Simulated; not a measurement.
Runs of the program on SiRu. The structure is cubic, space group Pm-3m (No. 221). The conventional cell has a = 2.916 Å, b = 2.916 Å, c = 2.916 Å, α = 90.00°, β = 90.00°, γ = 90.00°. Around Ru (site symmetry m-3m) lie 8 Si at 2.53 Å. Si (site symmetry m-3m) has 8 Ru at 2.53 Å as nearest neighbours. The cell comes from a database or a generator and needn't be the stable form of this composition.

```csv
task,level,spin,U,cell,cutoff (eV),smearing,hubbard projectors,double counting,other keys,gap on the mesh (eV),pressure (GPa)
single point,RPBE+D4+U,off,Ru d U = 3 eV,volume scaled by 1.04,420,gaussian 0.05 eV,ortho-atomic,fll (the default),-,none,(a)
relaxation of the atoms,r2SCAN,off,-,"atoms relaxed from: atoms moved at random, drawn with an rms of 0.1 Å",500,methfessel-paxton 0.1 eV,-,-,-,-,-0.2
relaxation of cell and atoms,r2SCAN+rVV10+U,off,Ru d U = 5 eV,relaxed,500,gaussian 0.05 eV,ortho-atomic (the default),amf,-,none,0.0
atomic charges,LDA+D3(BJ)-ATM+U,"SOC, no magnetisation",Ru d U = 3 eV,as given,400,methfessel-paxton 0.1 eV,atomic,fll (the default),basis.ecutwfc = 400 eV,none,-18.3
```

Alike in all rows: potentials or basis built-in PAW; k mesh 9 × 9 × 9.

**Question.** Fill in the values left out.

**Answer.** (a) -16.0.

Caveats: the PAW data sets come from PBE, with cores solved anew for the run's functional, which leaves a small shift of forces and pressure; U without spin polarisation on a metal has little footing (some runs); pairwise dispersion overbinds metals, which lowers pressure and volume (some runs); the U is typed as a test and isn't derived for this compound (some runs); the thresholds are loose for stress (some runs); the plane-wave basis is chosen anew once the cell has moved, so the energies of steps on either side of that aren't comparable (some runs); the dispersion damping was fitted for another functional or another form of the correction (some runs).

A k mesh can miss the band edges, and rows without SOC leave out spin-orbit coupling on Ru.

A gap of «none» marks a metal or a gap under the smearing width.

Timing: 4 timed runs behind this (inputs of 2 atoms) took 0.98 to 70 s of wall time each, on one thread of Intel Xeon 6975P-C (Granite Rapids). For example: RPBE+D4+U single point, 0.98 s; r2SCAN relaxation, 70 s. Launch command: `dft run input.yaml --threads 1 --pin off --max-ram 2560MiB --backend cpu --events-out ev --progress --plain --runs-dir out`. The times give a sense of scale, and aren't a controlled comparison. The hosts were shared, and the program was a development build.
